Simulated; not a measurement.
The calculation used an electronic-structure code, DFT PBE, scalar-relativistic, plane waves, PAW. Settings: cutoff 420 eV, Γ-centred meshes spaced at most about 0.3 Å⁻¹, and about 0.25 Å⁻¹ or finer for metals (2π included), Gaussian smearing. No spin polarisation.

Each guess is relaxed in cell and atoms at zero pressure, on a coarse mesh first where it starts far from rest and then on a converged one. The steps can't lower the symmetry of the start, but it can rise. Energies are static (0 K, no zero-point motion).

This guess for Te4Pt3 isn't its lowest structure:

```xyz
7
Lattice="5.9579 0.0000 0.0000 -2.9789 5.1597 0.0000 0.0000 0.0000 7.2789" Properties=species:S:1:pos:R:3 pbc="T T T"
Te    2.9789    0.0000    0.0000
Te   -1.4895    2.5798    0.0000
Te    1.4895    2.5798    0.0000
Te    0.0000    0.0000    0.0000
Pt    2.9789    0.0000    3.6394
Pt   -1.4895    2.5798    3.6394
Pt    1.4895    2.5798    3.6394
```

Task: Where does the relaxation end?

Result: P6/mmm at 32.0 Å³/atom → P6/mmm at 24.9 Å³/atom. Conventional cell: a = 6.218 Å, c = 5.214 Å. Around Te on a site of symmetry mmm lie 2 Pt at 2.61 Å and 6 Te at 3.11 Å; Te on a site of symmetry 6/mmm is surrounded by 6 Te at 3.11 Å; Pt has 2 Te at 2.61 Å and 4 Pt at 3.11 Å.

```cif
data_structure
_symmetry_space_group_name_H-M 'P 1'
_symmetry_Int_Tables_number 1
_cell_length_a 6.2182
_cell_length_b 6.2182
_cell_length_c 5.2141
_cell_angle_alpha 90.000
_cell_angle_beta 90.000
_cell_angle_gamma 120.000
_cell_volume 174.60
loop_
_atom_site_label
_atom_site_type_symbol
_atom_site_fract_x
_atom_site_fract_y
_atom_site_fract_z
_atom_site_occupancy
Te1 Te 0.50000 0.00000 0.00000 1
Te2 Te 0.00000 0.50000 0.00000 1
Te3 Te 0.50000 0.50000 0.00000 1
Te4 Te 0.00000 0.00000 0.00000 1
Pt1 Pt 0.50000 0.00000 0.50000 1
Pt2 Pt 0.00000 0.50000 0.50000 1
Pt3 Pt 0.50000 0.50000 0.50000 1
```

Task: Compare it with the lowest Te4Pt3 structure at this level.

Result: It lies 0.84 eV/atom above the lowest of the 4 forms computed, a structure that the Crystallography Open Database (COD) lists. Space group R-3m (No. 166), trigonal, a = 4.043 Å, c = 36.589 Å. Te on its first site has 3 Pt at 2.63 Å; Te on its second site has 3 Pt at 2.71 Å; Pt on a site of symmetry 3m is surrounded by 3 Te at 2.63 Å and 3 Pt at 2.76 Å; around Pt on a site of symmetry -3m lie 6 Te at 2.71 Å. That form has 24.7 Å³/atom and no gap on its mesh, nor has the guess's end. Counting Te atoms around Pt (those within 1.25 times the shortest such distance or 1.15 times the sum of covalent radii; a slash parts the counts of unlike sites), the guess's end has Pt 2 and the lowest form has Pt 3/6.

Weakly bound directions are ill-defined at this level, which has no dispersion term (R-3m), and this can change margins and order among such cells. These runs have no spin–orbit coupling, which can matter for Pt and Te. Some candidate types were left out of the draw beforehand, so a known form may be missing.

The relaxation mainly pulls the flat Te and Pt sheets together: c shrinks strongly while a grows, as Pt–Te bonds form at the expense of contacts within the sheets. The resulting 2.61 Å bonds are about as short as those in the lowest form, and the volumes per atom are nearly equal, so the 0.84 eV/atom penalty reflects neither stretched Pt–Te bonds nor poor packing. It more likely comes from how few such bonds there are. Pt has only two Te neighbours, in a line, and the Te over the hexagonal openings of the Pt kagome net has no close Pt at all. The Te–Te and Pt–Pt contacts of 3.11 Å are too long for full bonds and probably compensate only in part. The R-3m form instead combines octahedral Pt, as in PtTe2, with Pt that binds three Te and three Pt at 2.76 Å, making better use of the Pt d and Te p states. Whether the flat-sheet structure is a true local minimum or would buckle once its symmetry is broken remains open.
